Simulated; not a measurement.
CrB2:

```
Cr B
1.0
     2.97000    0.00000    0.00000
    -1.48500    2.57210    0.00000
     0.00000    0.00000    3.07000
Cr B
1 2
Direct
  0.00000 0.00000 0.00000
  0.66667 0.33333 0.50000
  0.33333 0.66667 0.50000
```

Base run:

| Item | Value |
| --- | --- |
| Program | unnamed code |
| Functional | PBEsol |
| Potentials or basis | built-in PAW |
| Cutoff | 420 eV (not typed: the program's choice for these potentials) |
| k mesh | 10 × 10 × 9 |
| Occupations | fermi-dirac, width 0.05 eV |
| Spin | no spin polarisation |

Its results: band gap on the k mesh none (metal or under the smearing width); pressure -15.0 GPa.

**Question.** The run is repeated on the same cell with these changes: spin from no spin polarisation to collinear spin, random start. What comes out?

**Answer.** Band gap on the k mesh none (metal or under the smearing width); pressure -11.3 GPa; net moment 1.15 μB per cell; site moments Cr +1.08; B -0.01 μB.

Caveats: the PAW data sets come from PBE, with cores solved anew for the run's functional, which leaves a small shift of forces and pressure; a cell with one magnetic atom can't hold antiferromagnetic order, which such compounds often take (some runs).

Run times: of two timed runs behind this (PBEsol single point; inputs of 3 atoms), the shorter took 1.6 s of wall time and the longer 3.2 s, on 2 threads of Arm Neoverse V2. Launch command: `dft run input.yaml --threads 2 --pin off --max-ram 5632MiB --backend cpu --events-out ev --progress --plain --runs-dir out`. The hosts were shared, so the times are rough. The program was a development build.
